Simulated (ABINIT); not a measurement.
Here is an ABINIT 10.8.3 (patched build) calculation.

File run.abi:

```
# Pseudopotentials
pp_dirpath "./"
pseudos "Mo.upf, C.upf"

# Structure
acell 5.7750969593 5.7750969592 8.7663579505
rprim
     1.0000000000     0.0000000000     0.0000000000
    -0.5000000000     0.8660254038     0.0000000000
     0.0000000000     0.0000000000     1.0000000000
ntypat 2
znucl 42 6
natom 3
typat 1 1 2
xred
     0.6666666667     0.3333333333     0.7502315700
     0.3333333333     0.6666666667     0.2497684300
     0.0000000000     0.0000000000     0.5000000000

# Plane-wave basis
ecut 1006.821291 eV

# k points
kptopt 1
ngkpt 8 8 4
nshiftk 1
shiftk 0.0 0.0 0.0

# Exchange and correlation
ixc -116133

# Bands and occupations
nband 20
occopt 3
tsmear 0.00183747

# SCF cycle
nstep 100
tolvrs 1.0e-10

# Output
iomode 3
prtwf 0
prtden 0
prteig 0
prtebands 0
```

Potentials or basis: PseudoDojo NC SR PBEsol v0.4.1 standard.

Launch:

```bash
$ mpirun --bind-to none -np 4 abinit run.abi > log 2>&1
```

Q: Predict the band gap on the k mesh.

A: None (metal or under the smearing width).

Q: Estimate the largest force.

A: 0.212 eV/Å.

Forces in eV/Å, atoms in the order of the input:
```
Mo   0.000  0.000 -0.212
Mo   0.000  0.000  0.212
C    0.000  0.000  0.000
```

Cost: the PBEsol single point behind this (3 atoms in its input) took 18 s of wall time on 4 MPI ranks of Arm Neoverse V1. The host was shared with other jobs.
